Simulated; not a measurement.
# Deforming CsI

```
CELL_PARAMETERS angstrom
4.66521 0.00000 0.00000
0.00000 4.66521 0.00000
0.00000 0.00000 4.66521
ATOMIC_POSITIONS crystal
Cs 0.00000 0.00000 0.00000
I 0.50000 0.50000 0.50000
```

Atom numbers follow the list: Cs1, I2.

The cell is the one relaxed in the Materials Project (mp-1056920), not relaxed further here; entries there can be hypothetical.

No spin–orbit coupling, which matters for the heavy atoms here.

Level of theory: DFT, r2SCAN, all-electron PAW with datasets made for the crystal, scalar-relativistic.

Settings: a Γ-centred 7×7×7 k mesh, Fermi–Dirac smearing of 0.02 eV, cutoff 300 eV (chosen by the program for this cell), no spin polarisation.

The unchanged cell is at -0.39 GPa, so energy changes include a term −P ΔV where the volume moves.

x, y and z are the Cartesian axes of the cell as listed; fractional coordinates follow a strain, and an engineering shear is twice the off-diagonal strain component.

Vzz stands for the principal value of largest size of the field-gradient tensor, whatever its axis.

No spin–orbit coupling: at heavy atoms the gradients can be off by tens of per cent for that reason.

With equal xy, yz and zx engineering shear strains of -4 %: energy change +5 meV/atom; stress change (xx, yy, zz, yz, xz, xy) 0.10, 0.10, 0.10, 0.28, 0.28, 0.28 GPa, compression positive; Vzz in 10²¹ V/m²: Cs1 0 → -2.80 (η = 0.00), I2 0 → -1.16 (η = 0.00); gap on the k mesh 4.41 → 4.40 eV.

Task: With this change (equal xy, yz and zx engineering shear strains of +3 %), what becomes of the energy and stress and field gradients and gap?

Result: Energy change +2 meV/atom; stress change (xx, yy, zz, yz, xz, xy) 0.05, 0.05, 0.05, -0.12, -0.12, -0.12 GPa, compression positive; Vzz in 10²¹ V/m²: Cs1 0 → 1.70 (η = 0.00), I2 0 → 0.40 (η = 0.00); gap on the k mesh 4.41 → 4.41 eV.

Task: With this change (atom 1 (Cs) moved by (0.0849, 0.0849, 0.0000) Å), what becomes of the energy and stress and forces and field gradients and gap?

Result: Energy change +2 meV/atom; stress change (xx, yy, zz, yz, xz, xy) 0.04, 0.04, 0.05, 0.00, 0.00, 0.04 GPa, compression positive; change of the force on Cs1 (-0.054, -0.054, 0.000) eV/Å; Vzz in 10²¹ V/m²: Cs1 0 → 0.11 (η = 0.35), I2 0 → -0.11 (η = 0.89); gap on the k mesh 4.41 → 4.41 eV.

Task: What force constant does this one finite step give for Cs1 along its displacement (all its periodic images move with it)?

Result: k = −ΔF·u/|u|² = 0.64 eV/Å², so the force pulls the atom back.

Timing: 4 timed runs behind this (inputs of 2 atoms) needed 26 to 52 s of wall time each, on one thread of Intel Xeon 6975P-C (Granite Rapids), where recorded. Launch command of the longest: `dft run input.yaml --threads 1 --pin off --max-ram 2048MiB --backend cpu --events-out ev --progress --plain --runs-dir out`. Some hosts were shared, and the program was a development build.
